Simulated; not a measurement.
# A point defect in SnSe

Method: DFT PBE, scalar-relativistic, plane waves, PAW. (420 eV cutoff, 2×2×2 k-mesh, Gaussian smearing of 0.01 eV, no spin polarisation)

Host crystal, relaxed:

```xyz
8
Lattice="11.7848 0.0000 0.0000 0.0000 4.2054 0.0000 0.0000 0.0000 4.5673" Properties=species:S:1:pos:R:3 pbc="T T T"
Sn    7.3205    3.1540    1.7520
Sn   10.3566    1.0513    4.0357
Sn    4.4643    1.0513    2.8153
Sn    1.4281    3.1540    0.5316
Se    1.7106    1.0513    2.3929
Se    7.6029    1.0513    4.4581
Se    4.1818    3.1540    0.1092
Se   10.0742    3.1540    2.1744
```

Supercell of 32 atoms, rows in host cell vectors: 0 0 -2; 0 -2 1; -1 0 0. Atoms relax at the host's cell, keeping the symmetry that the supercell leaves at the site. The cell is small, so energies carry finite-size errors of tenths of an eV. The host's Kohn–Sham gap is 0.62 eV. Atoms are taken from and returned to the elements' standard states.

The defect is an interstitial at (0.250, 0.250, 0.050) of the host cell.

```json
{"charge": "0", "E_f at the valence band top (eV)": "3.77", "moment (μB)": "0.00", "largest move (Å)": "1.98", "atoms near the site": "1 Se at 1.88 Å, 1 Sn at 2.31 Å, 2 Sn at 2.32 Å"}
```

Task: Which element is it? Judge by the nearest distance in charge 0 and covalent radii.
A. Ba
B. As
C. Y
D. Au
E. C

Result: E. The nearest neighbour is Se at 1.88 Å, and the summed covalent radii with Se are 2.39 Å for As, 2.56 Å for Au, 3.35 Å for Ba, 1.96 Å for C, 3.10 Å for Y, so C fits best. Bonds can miss such sums by a tenth of an ångström or more.

Time and hardware: 5 of the runs behind this (inputs of 2 to 33 atoms) took 2.5 s to 12 min of wall time each (median 9.8 s), on 1 to 4 threads of Arm Neoverse V2 (where recorded). Of these: PBE single point (32 atoms), 30 s on 4 threads; PBE relaxation (33 atoms), 12 min on 4 threads. This isn't a like-for-like benchmark. Some machines were shared with other jobs. The program was a development build.
